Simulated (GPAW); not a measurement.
# BaSi2 (P-3m1) in GPAW: convergence with density grid spacing (A)

Aim: find how far density grid spacing (A) must go before the results for BaSi2 settle, at PBEsol. This setting moves, with any that are tied to it; all else stays.

All numbers are computed with GPAW 26.7.0; they aren't measurements. Logs are shortened: lines on timing, memory, paths and dates and some standing lists are left out, and cuts for length are marked. The log counts tension as positive stress, the text compression.

## 1. Starting point

The structure is trigonal, space group P-3m1 (No. 164). The conventional cell has a = 4.062 Å, b = 4.062 Å, c = 5.409 Å, α = 90.00°, β = 90.00°, γ = 120.00°. Ba (site symmetry -3m) is surrounded by 6 Si at 3.33 Å. Si (site symmetry 3m) has 3 Si at 2.45 Å as nearest neighbours.

The cell is a database's computed one.

## 2. With density grid spacing (A) 0.24

File run.py:

```python
from ase.dft.bandgap import bandgap
from ase.io import read, write
from ase.units import GPa
from gpaw import GPAW, PW, setup_paths

setup_paths.insert(0, '.')

atoms = read('POSCAR')

calc = GPAW(mode=PW(600),
            h=0.24,
            xc='PBEsol',
            kpts={'size': (6, 6, 4), 'gamma': True},
            occupations={'name': 'fermi-dirac', 'width': 0.05},
            nbands=19,
            convergence={'density': 1e-05, 'energy': 1e-05},
            maxiter=100,
            txt='gpaw.txt')
atoms.calc = calc
energy = atoms.get_potential_energy()
forces = atoms.get_forces()
stress = atoms.get_stress()
calc.write('gs.gpw')
write('result.traj', atoms)
print(f'Energy: {energy:.6f} eV')
print('Forces (eV/A):')
print(forces.round(4))
print('Stress (GPa):', (stress / GPa).round(3))
print('Fermi level:', round(calc.get_fermi_level(), 4), 'eV')
print(f'Gap: {bandgap(calc)[0]:.4f} eV, direct: {bandgap(calc, direct=True)[0]:.4f} eV')
```

File POSCAR:

```
BaSi2
1.0
    4.0620253061      0.0000000000      0.0000000000
   -2.0310126531      3.5178171059      0.0000000000
    0.0000000000      0.0000000000      5.4091081100
Ba Si
1 2
Direct
    0.0000000000      0.0000000000      0.0000000000
    0.3333333333      0.6666666667      0.4357641500
    0.6666666667      0.3333333333      0.5642358500
```

Potentials or basis: PAW data sets generated in the run's folder for this functional, pw.

Run with:

```
$ gpaw-setup -f PBEsol Ba Si
$ OMP_NUM_THREADS=1 python run.py
```

Run time: 18 s. Hardware: 1 thread of Arm Neoverse V1, shared host; peak memory 0.17 GiB.

Results:

| Property | Result |
| --- | --- |
| Free energy | -14.8204 eV |
| Pressure | -2.0 GPa |
| Largest force | 0.132 eV/Å |
| Band gap on the k mesh | none (metal or under the smearing width) |

## 3. With density grid spacing (A) 0.2

run.py, as its differences from that of step 2:

```diff
@@ -10,3 +10,3 @@
 calc = GPAW(mode=PW(600),
-            h=0.24,
+            h=0.2,
             xc='PBEsol',
```

POSCAR is that of step 2.

Potentials or basis: PAW data sets generated in the run's folder for this functional, pw.

Run with:

```
$ gpaw-setup -f PBEsol Ba Si
$ OMP_NUM_THREADS=1 python run.py
```

Run time: 21 s. Hardware: 1 thread of Arm Neoverse V1, shared host; peak memory 0.17 GiB.

What came out:

| Quantity | Value |
| --- | --- |
| Free energy | -14.8204 eV |
| Pressure | -2.0 GPa |
| Largest force | 0.132 eV/Å |
| Band gap on the k mesh | none (metal or under the smearing width) |

## 4. With density grid spacing (A) 0.17

run.py, as its differences from that of step 3:

```diff
@@ -10,3 +10,3 @@
 calc = GPAW(mode=PW(600),
-            h=0.2,
+            h=0.17,
             xc='PBEsol',
```

POSCAR is that of step 3.

Run with:

```
$ gpaw-setup -f PBEsol Ba Si
$ OMP_NUM_THREADS=1 python run.py
```

It took 23 s on 1 thread of Arm Neoverse V1, shared host; peak memory 0.18 GiB.

What came out:

```
Free energy            : -14.8202 eV
Pressure               : -2.0 GPa
Largest force          : 0.132 eV/Å
Band gap on the k mesh : none (metal or under the smearing width)
```

## 5. With density grid spacing (A) 0.15

run.py, as its differences from that of step 4:

```diff
@@ -10,3 +10,3 @@
 calc = GPAW(mode=PW(600),
-            h=0.17,
+            h=0.15,
             xc='PBEsol',
```

POSCAR is that of step 4.

Run with:

```
$ gpaw-setup -f PBEsol Ba Si
$ OMP_NUM_THREADS=1 python run.py
```

Wall time 33 s (1 thread of Arm Neoverse V1, shared host); peak memory 0.2 GiB.

The run converged. Its results:

```yaml
Free_energy: -14.8201 eV
Pressure: -2.0 GPa
Largest_force: 0.132 eV/Å
Band_gap_on_the_k_mesh: none (metal or under the smearing width)
```

## 6. With density grid spacing (A) 0.13

run.py, as its differences from that of step 5:

```diff
@@ -10,3 +10,3 @@
 calc = GPAW(mode=PW(600),
-            h=0.15,
+            h=0.13,
             xc='PBEsol',
```

POSCAR is that of step 5.

Potentials or basis: PAW data sets generated in the run's folder for this functional, pw.

Run with:

```
$ gpaw-setup -f PBEsol Ba Si
$ OMP_NUM_THREADS=1 python run.py
```

It took 32 s on 1 thread of Arm Neoverse V1, shared host; peak memory 0.21 GiB.

The run converged. Its results:

- Free energy: -14.8200 eV
- Pressure: -2.0 GPa
- Largest force: 0.132 eV/Å
- Band gap on the k mesh: none (metal or under the smearing width)

## 7. With density grid spacing (A) 0.11

run.py, as its differences from that of step 6:

```diff
@@ -10,3 +10,3 @@
 calc = GPAW(mode=PW(600),
-            h=0.13,
+            h=0.11,
             xc='PBEsol',
```

POSCAR is that of step 6.

Run with:

```
$ gpaw-setup -f PBEsol Ba Si
$ OMP_NUM_THREADS=1 python run.py
```

Wall time 65 s (1 thread of Arm Neoverse V1, shared host); peak memory 0.26 GiB.

The run converged. Its results:

```yaml
Free_energy: -14.8200 eV
Pressure: -2.0 GPa
Largest_force: 0.132 eV/Å
Band_gap_on_the_k_mesh: none (metal or under the smearing width)
```

## 8. With density grid spacing (A) 0.09

run.py, as its differences from that of step 7:

```diff
@@ -10,3 +10,3 @@
 calc = GPAW(mode=PW(600),
-            h=0.11,
+            h=0.09,
             xc='PBEsol',
```

POSCAR is that of step 7.

Potentials or basis: PAW data sets generated in the run's folder for this functional, pw.

Run with:

```
$ gpaw-setup -f PBEsol Ba Si
$ OMP_NUM_THREADS=1 python run.py
```

gpaw.txt:

```text
__  _  _
 | _ |_)|_||  |
 |__||  | ||/\| - 26.7.0

Input parameters:
  mode=PW(ecut=600.0),
  convergence={'density': 1e-05, 'energy': 1e-05},
  h=0.09,
  kpts=MonkhorstPack(size=(6, 6, 4), gamma=True),
  maxiter=100,
  nbands=19,
  occupations=Occupations(name='fermi-dirac', width=0.05),
  xc=XC(name='PBEsol')

Diagonalizing LCAO Hamiltonian
Converting LCAO to pw mode

         Si  Si

       Ba

Atoms  # Å, Bohr magnetons
|   | symbol |         x |        y |        z |    initial magnetic moments |
|---|--------|-----------|----------|----------|-----------------------------|
| 0 |     Ba |  0.000000 | 0.000000 | 0.000000 | ( 0.0000,  0.0000,  0.0000) |
| 1 |     Si | -0.000000 | 2.345211 | 2.357095 | ( 0.0000,  0.0000,  0.0000) |
| 2 |     Si |  2.031013 | 1.172606 | 3.052013 | ( 0.0000,  0.0000,  0.0000) |

Unit cell  # Å
| periodic |         x |        y |        z |  lengths |     angles |
|----------|-----------|----------|----------|----------|------------|
|      yes |  4.062025 | 0.000000 | 0.000000 | 4.062025 |  90.000000 |
|      yes | -2.031013 | 3.517817 | 0.000000 | 4.062025 |  90.000000 |
|      yes |  0.000000 | 0.000000 | 5.409108 | 5.409108 | 120.000000 |

Number of symmetries: 12
Symmetry operations  # r_c * U_cc + t_c -> r_c
|    | kind |            matrix            |
|----|------|------------------------------|
|  0 |  σ   |  1, 1, 0,  0,-1, 0,  0, 0, 1 |
|  1 |  S6  |  1, 1, 0, -1, 0, 0,  0, 0,-1 |
|  2 |  E   |  1, 0, 0,  0, 1, 0,  0, 0, 1 |
|  3 |  C2  |  1, 0, 0, -1,-1, 0,  0, 0,-1 |
|  4 |  C2  |  0, 1, 0,  1, 0, 0,  0, 0,-1 |
|  5 |  C3  |  0, 1, 0, -1,-1, 0,  0, 0, 1 |
|  6 |  S6  |  0,-1, 0,  1, 1, 0,  0, 0,-1 |
|  7 |  σ   |  0,-1, 0, -1, 0, 0,  0, 0, 1 |
|  8 |  σ   | -1, 0, 0,  1, 1, 0,  0, 0, 1 |
|  9 |  i   | -1, 0, 0,  0,-1, 0,  0, 0,-1 |
| 10 |  C3  | -1,-1, 0,  1, 0, 0,  0, 0, 1 |
| 11 |  C2  | -1,-1, 0,  0, 1, 0,  0, 0,-1 |

BZ-sampling:
  Number of BZ points: 144
  Number of IBZ points: 24

  Monkhorst-Pack size: [6, 6, 4]
  Monkhorst-Pack shift: [0.08333333333333333, 0.08333333333333333, 0.125]

K-points  # in reciprocal-cell coordinates
|     |                                coordinates |     weight |
|-----|--------------------------------------------|------------|
|   0 | (  0.00000000,   0.00000000,   0.00000000) | 0.00694444 |
|   1 | (  0.00000000,   0.00000000,   0.25000000) | 0.01388889 |
|   2 | (  0.00000000,   0.00000000,   0.50000000) | 0.00694444 |
|   3 | (  0.16666667,   0.00000000,  -0.25000000) | 0.04166667 |
|   4 | (  0.16666667,   0.00000000,   0.00000000) | 0.04166667 |
|   5 | (  0.16666667,   0.00000000,   0.25000000) | 0.04166667 |
|   6 | (  0.16666667,   0.00000000,   0.50000000) | 0.04166667 |
|   7 | (  0.33333333,  -0.16666667,   0.00000000) | 0.04166667 |
|   8 | (  0.33333333,  -0.16666667,   0.25000000) | 0.08333333 |
|   9 | (  0.33333333,  -0.16666667,   0.50000000) | 0.04166667 |
| ... |                                            |            |
|  23 | (  0.50000000,   0.50000000,   0.50000000) | 0.02083333 |

Plane wave coefficients: 2600
Cutoff: 600.0 eV

Spin-components: 1 (collinear spins)
Bands:           19
Projectors:      16
Spin-degeneracy: 2
Datatype:        complex128

Parallelization:
  kpt:    1
  domain: 1
  band:   1

Density:
  Valence electrons: 18.0
  Components: 1
  Grid points: [48 48 63]
  Charge: 0.0  # |e|

Potential:
  Grid points: [48 48 63]

species:
  Ba:
    name:    Barium
    Z:       56.0
    valence: 10
    core:    46
    charge:  0.0  # [|e|]
    compensation charges:
      type: gauss
      rc: 0.37  # [Å]
      lmax: 2
    cutoffs:
      filter: 2.06  # [Å]
      core: 2.33  # [Å]
    projectors
    | kind |    occ | energy [eV] | rcut [Å] |
    |------|--------|-------------|----------|
    |   5s |  2.000 |     -33.673 |    1.164 |
    |   6s |  2.000 |      -3.245 |    1.164 |
    |   5p |  6.000 |     -18.749 |    1.164 |
    |    p |        |       0.000 |    1.164 |
    |    d |        |       0.000 |    1.164 |
    |    d |        |      27.211 |    1.164 |

    Using partial waves for Ba as LCAO basis

  Si:
    name:    Silicon
    Z:       14.0
    valence: 4
    core:    10
    charge:  0.0  # [|e|]
    compensation charges:
      type: gauss
      rc: 0.33  # [Å]
      lmax: 2
    cutoffs:
      filter: 1.86  # [Å]
      core: 2.06  # [Å]
    projectors
    | kind |    occ | energy [eV] | rcut [Å] |
    |------|--------|-------------|----------|
    |   3s |  2.000 |     -10.768 |    1.058 |
    |   3p |  2.000 |      -4.057 |    1.058 |
    |    s |        |      16.444 |    1.058 |
    |    p |        |      23.155 |    1.058 |
    |    d |        |       0.000 |    1.058 |

    Using partial waves for Si as LCAO basis

Reference energy: -236934.121447  # eV

eigensolver:
  PPCG
  Converge bands: occupied
  niter=2

density mixing:
  MSR1-Mixer
  Pratt-step length: 0.05
  Maximum mixing coefficient: 0.75
  Old densities: 10
  SVD Regularization: 0.005
  Good broyden scale: 1.0
  Trust region scale: 1.0
  Backstep threshold: 4.0
  History deletion threshold: 6.0
  Fourier metric: weight=20.0, sigma=0.015

occupation numbers:
  Fermi-Dirac:
    width: 0.0500  # eV

poisson solver:
  ecut: 4800.0  # eV

xc functional:
  name: PBEsol with 2 nearest neighbor stencil

convergence criteria:
[... 6 lines left out ...]
|iter     | |      energy | eigst |  dens |
|---------|-|-------------|-------|-------|
|iter:   1| |  -15.037540 | -0.11 |       |
|iter:   2| |  -15.024448 | -1.87 | -1.07 |
|iter:   3| |  -14.867869 | -2.51 | -1.11 |
|iter:   4| |  -14.818699 | -2.99 | -1.47 |
|iter:   5| |  -14.815543 | -4.10 | -2.04 |
|iter:   6| |  -14.815526 | -6.06 | -2.75 |
|iter:   7| |  -14.815524c| -7.44c| -3.51 |
|iter:   8| |  -14.815525c| -7.48c| -4.13 |
|iter:   9| |  -14.815525c| -8.39c| -4.86 |
|iter:  10| |  -14.815525c| -9.43c| -5.68c|

Converged in 10 steps
Energy contributions relative to reference atoms: (reference = -236934.121447)

Energy contributions:
  Kinetic:          11.312328
  Coulomb:          -7.488820
  Zero:             -0.067754
  External:          0.000000
  Xc:              -18.566852
  Entropy:          -0.008852
  Spinorbit:         0.000000
  ----------------------------
  Free energy:     -14.819951
  Extrapolated:    -14.815525

dipole moment: (-12.270727, -21.253522, -32.680096)  # |e|*Ang

Fermi level: 7.324
Eigenvalues  # (at kpt = [0.000, 0.000, 0.000])
| band index |      eig [eV] | occ [0-2] |
|------------|---------------|-----------|
|          0 |       -20.449 |     2.000 |
|          1 |        -5.937 |     2.000 |
|          2 |        -5.313 |     2.000 |
|          3 |        -5.313 |     2.000 |
|          4 |        -3.458 |     2.000 |
|          5 |         4.404 |     2.000 |
[... 9 lines left out ...]
|         15 |        11.451 |     0.000 |
|         16 |        11.451 |     0.000 |
|        ... |               |           |
|         18 |        13.903 |     0.000 |

No gap
No difference between direct/indirect transitions

Forces  # eV/Ang
|        x |       y |        z |
|----------|---------|----------|
|  0.00000 | 0.00000 |  0.00000 |  # Ba   0
| -0.00000 | 0.00000 |  0.13202 |  # Si   1
|  0.00000 | 0.00000 | -0.13202 |  # Si   2

Stress tensor  # eV/Ang^3
|        x |        y |        z |
|----------|----------|----------|
| 0.008760 | 0.000000 | 0.000000 |
| 0.000000 | 0.008760 | 0.000000 |
| 0.000000 | 0.000000 | 0.020466 |

# Writing to gs.gpw (mode='')
```

stdout:

```text
Energy: -14.815525 eV
Forces (eV/A):
[[ 0.     0.     0.   ]
 [-0.     0.     0.132]
 [ 0.     0.    -0.132]]
Stress (GPa): [1.403 1.403 3.279 0.    0.    0.   ]
Fermi level: 7.3242 eV
Gap: 0.0000 eV, direct: 0.0000 eV
```

Run time: 1.8 min. Hardware: 1 thread of Arm Neoverse V1, shared host; peak memory 0.35 GiB.

What came out:

| Quantity | Value |
| --- | --- |
| Free energy | -14.8200 eV |
| Pressure | -2.0 GPa |
| Largest force | 0.132 eV/Å |
| Band gap on the k mesh | none (metal or under the smearing width) |

## 9. Summary

| density grid spacing (A) | energy less the tightest run, at zero smearing (meV/atom) | SCF cycles | CPU time (s) | peak memory (GiB) |
| --- | --- | --- | --- | --- |
| 0.24 | -0.16 | 10 | 18 | 0.17 |
| 0.2 | -0.15 | 10 | 21 | 0.17 |
| 0.17 | -0.08 | 10 | 23 | 0.18 |
| 0.15 | -0.04 | 10 | 33 | 0.2 |
| 0.13 | -0.02 | 10 | 32 | 0.21 |
| 0.11 | -0.01 | 10 | 65 | 0.26 |
| 0.09 | 0.00 | 10 | 110 | 0.35 |

Against the tightest run, the energy stays within 1 meV/atom from 0.24 on. The tightest run that finished is the yardstick and may itself not be fully converged.
